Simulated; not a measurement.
A run of the program is set up as follows.

The input input.yaml:

```yaml
crystal:
  lattice:
    - [3.6851279116, 0.0, 0.0]
    - [-1.8425639558, 3.1914143876, 0.0]
    - [0.0, 0.0, 6.6347506049]
  atoms:
    - { symbol: Te, position: [0.6666666667, 0.3333333333, 0.25166794] }
    - { symbol: Se, position: [0.3333333333, 0.6666666667, 0.76961768] }
    - { symbol: Ti, position: [0.0, 0.0, 0.97871539] }
hamiltonian:
  xc: pbesol
  pseudopotentials: { kind: paw }
kpoints:
  mp_grid: { grid: [8, 8, 4] }
scf:
  occupations: { method: fermi_dirac, width: 0.05 }
phonons:
  method: dfpt
```

Potentials or basis: built-in PAW.

Command:

```bash
$ dft run input.yaml --threads 2 --pin off --max-ram 5632MiB --backend cpu --events-out ev --progress --plain --runs-dir out
```

Q: Predict the highest phonon frequency at Γ.

A: 291 cm⁻¹.

Q: Predict the band gap on the k mesh.

A: None (metal or under the smearing width).

Phonon frequencies in cm⁻¹ (negative: imaginary):
```tsv
q point	frequencies
(0.000, 0.000, 0.000)	0 0 0 105 105 153 184 184 291
```

 Spin-orbit coupling is left out, which matters for the levels of Te.

Time and hardware: the PBEsol phonon run behind this took 61 s of wall time on 2 threads of Arm Neoverse V2, with a peak memory of 0.87 GiB. The host was shared, so the time is rough. The program was a development build.
